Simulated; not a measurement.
ZrO2:

```xyz
12
Lattice="5.2600 0.0000 0.0000 0.0000 5.0680 0.0000 0.0000 0.0000 5.0770" Properties=species:S:1:pos:R:3 pbc="T T T"
Zr    2.7878    3.7148    1.2692
Zr    2.4722    1.3532    3.8077
Zr    0.1578    1.3532    1.2692
Zr    5.1022    3.7148    3.8077
O     3.8345    2.3465    2.5385
O     1.4255    2.7215    0.0000
O     1.2045    2.7215    2.5385
O     4.0555    2.3465    0.0000
O     4.5289    4.7234    2.0003
O     0.7311    0.3446    4.5388
O     1.8989    0.3446    2.0003
O     3.3611    4.7234    4.5388
```

Measurements of this composition are mostly on another form, of space group No. 14.

Base run:

| Item | Value |
| --- | --- |
| Program | unnamed code |
| Functional | PBE |
| Potentials or basis | built-in PAW |
| Cutoff | 800 eV |
| Density cutoff | 3200 eV |
| k mesh | 5 × 5 × 5 |
| Occupations | fermi-dirac, width 0.05 eV |
| Spin | no spin polarisation |

Its results: band gap on the k mesh 3.89 eV, indirect (least direct gap 4.08 eV); pressure 6.2 GPa; largest force 0.237 eV/Å.

Problem. The run is repeated on the same cell with these changes: cutoff from 800 eV to 420 eV (not typed: the program's choice for these potentials); hubbard terms from none to Zr d U = 6.2 eV; hubbard projectors from none to ortho-atomic (the default). What comes out?

Solution. Band gap on the k mesh 5.06 eV, indirect (least direct gap 5.29 eV); pressure 14.4 GPa; largest force 0.316 eV/Å.

Caveats: odd divisions of the mesh miss points on the zone boundary, where band edges often lie, so the gap on the mesh can be too wide (some runs).

Wall times with 12 atoms in the input: PBE single point, 16 s; PBE+U band structure, 57 s. They ran on 4 threads of Arm Neoverse V2. Launch command: `dft run input.yaml --threads 4 --pin off --max-ram 11264MiB --backend cpu --events-out ev --progress --plain --runs-dir out`. The times give a sense of scale, and aren't a controlled comparison. The hosts were shared with other jobs. The program was a development build.
